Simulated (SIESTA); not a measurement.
**Sb in SIESTA: the effect of target pressure**

Sb:

```
Sb
1.0
     2.15420    1.24373    3.75800
    -2.15420    1.24373    3.75800
     0.00000   -2.48746    3.75800
Sb
2
Direct
  0.76651 0.76651 0.76651
  0.23349 0.23349 0.23349
```

Alike in all runs:

* Program: SIESTA 5.4.2
* Task: relaxation of cell and atoms
* Functional: PBE
* Potentials or basis: PseudoDojo 0.4 standard (PBE files)
* Basis: DZP (energy shift 0.003 Ry; two zetas on semicore shells)
* Grid cutoff: 500 Ry
* Energy shift: 0.003 Ry
* k mesh: 8 × 8 × 8
* Occupations: fermi-dirac, width 0.05 eV
* Spin: no spin polarisation

Each run relaxes the cell or the atoms first.

```csv
target pressure,target pressure,relaxed volume (Å³/atom)
0 GPa,-,?
2 GPa,2 GPa,30.52
5 GPa,5 GPa,28.87
10 GPa,10 GPa,27.00
20 GPa,20 GPa,24.41
```

Task: What does the run with target pressure 0 GPa give?

Result: Relaxed volume 31.99 Å³/atom.

Worked out: In Murnaghan's law V^(-B') rises as a straight line in P. The other rows fit best with B' = 4.0, V0 = 31.87 Å³/atom and B0 = 42 GPa, which gives 31.87 Å³/atom at 0 GPa, against the run's 31.99.

Caveats: the basis of atomic orbitals isn't converged, which shifts pressures, moduli and gaps; the volume moved by over 15 % (some runs).

Cost: 5 timed runs behind this (PBE cell relaxation; inputs of 2 atoms) needed 5.4 to 13 min of wall time each (median 6.9 min), on one thread of AMD EPYC 7R43 (Zen 3). Launch command of the longest: `siesta < Sb.fdf > Sb.out 2>&1`. The hosts were shared, so the times are rough.
